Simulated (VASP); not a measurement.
The system is Li3BrO.

```xyz
5
Lattice="4.0560 0.0000 0.0000 0.0000 4.0560 0.0000 0.0000 0.0000 4.0560" Properties=species:S:1:pos:R:3 pbc="T T T"
Li    2.0280    0.0000    0.0000
Li    0.0000    2.0280    0.0000
Li    0.0000    0.0000    2.0280
Br    2.0280    2.0280    2.0280
O     0.0000    0.0000    0.0000
```

* Program: VASP 6.6.1
* Task: relaxation of cell and atoms
* Functional: r2SCAN
* Potentials or basis: VASP PAW PBE potentials, release 64 (Li_sv, Br, O)
* Cutoff: 600 eV
* k mesh: 6 × 6 × 6
* Occupations: gaussian, width 0.02 eV
* Spin: no spin polarisation

At the start: pressure -3.7 GPa; volume 13.35 Å³/atom.

Q: Where does the relaxation end?

A: Over 4 steps the energy falls by 13.1 meV/atom and the volume is 12.31 Å³/atom (-7.7 %); space group Pm-3m (No. 221, to 0.05 Å).

Step by step:
```csv
step,energy change (eV),largest force (eV/Å),pressure (GPa),volume (Å³)
1,0.0000,0.0000,-3.74,66.73
2,-0.0530,0.0000,-1.85,63.77
3,-0.0652,0.0000,-0.25,61.85
4,-0.0653,0.0000,-0.03,61.57
```

Final structure:
```
Li Br O
1.0
     3.94863    0.00000    0.00000
     0.00000    3.94863    0.00000
     0.00000    0.00000    3.94863
Li Br O
3 1 1
Cartesian
  1.9743 0.0000 0.0000
  0.0000 1.9743 0.0000
  0.0000 0.0000 1.9743
  1.9743 1.9743 1.9743
  0.0000 0.0000 0.0000
```

Caveat: the cutoff is under 1.25 times the usual one of these potentials, so pressure, stress and relaxed cells hold a basis-set (Pulay) error; the PAW data sets were made with another functional, which shifts forces and pressure a little.

Timing: the r2SCAN cell relaxation behind this (5 atoms in its input) took 2.1 min of wall time on one MPI rank of Intel Xeon Platinum 8488C (Sapphire Rapids). Launch command: `mpirun -np 1 vasp_std > vasp.out`. The host was shared with other jobs.
